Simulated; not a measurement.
# A run on CoO that went wrong

Intended: CoO, PBEsol, plane waves and PAW. The input:

```yaml
crystal:
  lattice:
    - [-1.5080001529, 1.5080001529, 2.1072499549]
    - [1.5080001529, -1.5080001529, 2.1072499549]
    - [1.5080001529, 1.5080001529, -2.1072499549]
  atoms:
    - { symbol: Co, position: [0.0, 0.0, 0.0], spin: 2.74 }
    - { symbol: O, position: [0.5, 0.5, 0.0], spin: 0.38 }
basis:
  ecutwfc: 420
kpoints:
  mp_grid: { grid: [20, 20, 20] }
hamiltonian:
  xc: pbesol
scf:
  occupations: { method: gaussian, width: 0.1 }
  n_extra_bands: 0
output:
  forces: true
  stress: true
  eigenvalues: true
  populations: true
magnetization:
  spin_polarized: true
```

Command:

```bash
dft run input.yaml --threads 1 --pin off --max-ram 2560MiB --backend cpu --events-out ev --progress --plain --runs-dir out
```

The program printed:

```text
Error: inconsistent input (scf.n_extra_bands): n_bands = 12 cannot host the net starting moment |Σ_I m_I| = 3.1200 μB: with N_el = 23 the majority spin channel must hold (N_el + |M|)/2 = 13.0600 electrons at no more than one per band — at least 14 bands (12 bands cap the reachable moment at 2·n_bands − N_el = 1.0000 μB); raise scf.n_extra_bands until at least 14 bands are solved (omitted, it auto-derives to 18)
```

Question: Why did this happen?

Answer: The fault is too few bands for the starting moment. The majority spin channel needs (N + |M|)/2 bands for N electrons and a moment M. The cure is more bands.

Fix (which also takes the starting moments of the reference run):

```diff
 crystal:
   atoms:
-    - { symbol: Co, position: [0.0, 0.0, 0.0], spin: 2.74 }
-    - { symbol: O, position: [0.5, 0.5, 0.0], spin: 0.38 }
+    - { symbol: Co, position: [0.0, 0.0, 0.0], spin: 2.71 }
+    - { symbol: O, position: [0.5, 0.5, 0.0], spin: 0.36 }
 scf:
-  n_extra_bands: 0
```

Result of the mended run: a pressure of -9.11 GPa, no gap, site moments (μB) Co +2.49, O +0.34.

Time of the mended run: 2.4 min on 1 thread of Intel(R) Xeon(R) Processor @ 2.50GHz (Skylake/Cascade Lake) (shared host), peak memory 0.64 GiB.